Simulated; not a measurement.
**Does Sr2TiO4 in I4/mmm form from SrO and TiO2?**

Plane-wave DFT with scalar-relativistic PAW potentials, cutoff 420 eV, Γ-centred meshes chosen by cell and gap, Gaussian smearing with energies taken to zero width. Every cell was relaxed (cell and atoms) in a run of its own, within the symmetry of its start. Functional: PBE.

The ternary relaxed to I4/mmm, 7 atoms in the computed cell, a = 3.919 Å, c = 12.654 Å; sites (symmetry × multiplicity) Sr 4mm × 4, Ti 4/mmm × 2, O 4mm × 4 + mmm. × 4.

Total energies hold large constants for each element; a whole number of eV per atom of each element is taken off below, which cancels in a balanced reaction.

| compound | lowest structure computed | structures tried | V (Å³/atom) | gap on mesh (eV) | E (eV per formula unit, common shift removed) |
| --- | --- | --- | --- | --- | --- |
| Sr2TiO4 | I4/mmm | 1 | 13.88 | 1.99 | -21.3147 |
| SrO | Fm-3m | 7 | 17.52 | 3.33 | -5.6287 |
| TiO2 | I4_1/amd | 8 | 11.66 | 2.14 | -8.7499 |

Balance the reaction and work out its energy at 0 K.

The balance is 2 SrO + TiO2 → Sr2TiO4. ΔE = -1.307 eV per formula unit, -187 meV/atom, and the volume changes by -7.5 %. The ternary lies below these binaries, so it can form from them; whether it is stable also hangs on other ternaries and on other oxidation states, which this balance leaves out. Against the elements it is bound by 3.05 eV/atom, 16 times the size of this reaction energy: most of the binding is already in the binaries, and stability is decided by the small rest. A lower form of a binary that wasn't tried would raise the value, and a lower form of the ternary would lower it.

Run times: 6 timed runs behind this took 2.9 s to 3.5 min of wall time each (median 14 s), on 1 to 4 threads of Arm Neoverse N1 or Intel Xeon Platinum 8488C (Sapphire Rapids), where recorded. Some hosts were shared, and the program was a development build.
